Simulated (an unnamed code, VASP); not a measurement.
**RbH in VASP and in the unnamed code**

```
Rb H
1.0
     0.00000    3.02219    3.02219
     3.02219    0.00000    3.02219
     3.02219    3.02219    0.00000
Rb H
1 1
Direct
  0.00000 0.00000 0.00000
  0.50000 0.50000 0.50000
```

Alike in both runs: functional PBE; k mesh 8 × 8 × 8; occupations gaussian, width 0.02 eV; no spin polarisation.

The unnamed code relaxed the structure, and its values are those at the end. VASP's run is a single point on that final structure, the one shown.

```csv
,VASP,unnamed code
version,VASP 6.6.1,unnamed code
potentials or method,"VASP PAW PBE potentials, release 64 (Rb_sv, H)","scalar-relativistic, plane waves, PAW"
plane-wave cutoff (eV),520,420
valence electrons in the cell,10,10
```

|  | VASP | unnamed code | unnamed code less VASP |
| --- | --- | --- | --- |
| gap on the k mesh at the Fermi level (eV) | 2.92 | 2.92 | +0.003 |
| least direct gap on the mesh (eV) | 2.92 | 2.92 | +0.003 |
| pressure (GPa) | 0.0 | 0.0 | +0.01 |

With one functional, cell and mesh, what is left measures potentials, basis and numerics.

A k mesh can miss the band edges. A hybrid or GW would open this gap; PBE tends to underestimate it.

Cost of the runs:

|  | VASP | unnamed code |
| --- | --- | --- |
| wall time | not given | 1.8 s |
| run on | 1 core | 2 threads |
| processor | Intel Xeon Platinum 8559C (Emerald Rapids) | Arm Neoverse V2 |
| launch command | `mpirun -np 1 vasp_std > vasp.out` | `dft run input.yaml --threads 2 --pin off --max-ram 6144MiB --backend cpu --events-out ev --progress --plain --runs-dir out` |

Each run was timed once on a host shared with other jobs, which can slow it. The unnamed code's time covers its whole relaxation, of 3 steps. The unnamed code was a development build. These times show the scale of the cost.
